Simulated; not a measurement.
LiBr:

```xyz
2
Lattice="0.0000 2.7506 2.7506 2.7506 0.0000 2.7506 2.7506 2.7506 0.0000" Properties=species:S:1:pos:R:3 pbc="T T T"
Br    2.7506    2.7506    2.7506
Li    0.0000    0.0000    0.0000
```

```yaml
Program: an electronic-structure code
Task: relaxation of cell and atoms
Functional: PBEsol
Dispersion: D3(BJ)
Potentials_or_basis: built-in PAW
Cutoff: "420 eV (not typed: the program's choice for these potentials)"
k_mesh: 5 × 5 × 5
Occupations: fixed
Spin: spin-orbit coupling, no magnetisation
```

At the start: volume 20.81 Å³/atom.

Problem. Where does the relaxation end?

Solution. It ends after 3 steps and the volume is 18.67 Å³/atom (-10.3 %); space group Fm-3m (No. 225, to 0.05 Å).

The path:
```
step  energy change (eV)  largest force (eV/Å)  volume (Å³)
   1              0.0000                0.0000        41.62
   2             -0.0417                0.0000        37.34
   3             -0.0413                0.0000        37.34
```

Final structure:
```
Br Li
1.0
     0.00000    2.65293    2.65293
     2.65293    0.00000    2.65293
     2.65293    2.65293    0.00000
Br Li
1 1
Direct
  0.50000 0.50000 0.50000
  0.00000 0.00000 0.00000
```

Caveat: the plane-wave basis is chosen anew once the cell has moved, so the energies of steps on either side of that aren't comparable; the PAW data sets come from PBE, with cores solved anew for the run's functional, which leaves a small shift of forces and pressure; the thresholds are loose for stress.

Time and hardware: the LC-wPBE+D3(BJ) cell relaxation with spin-orbit coupling behind this (2 atoms in its input) took 3.2 s (wall time) on one thread of Arm Neoverse V2. Command: `dft run input.yaml --threads 1 --pin off --max-ram 2560MiB --backend cpu --events-out ev --progress --plain --runs-dir out`. The host was shared with other jobs. The program was a development build.
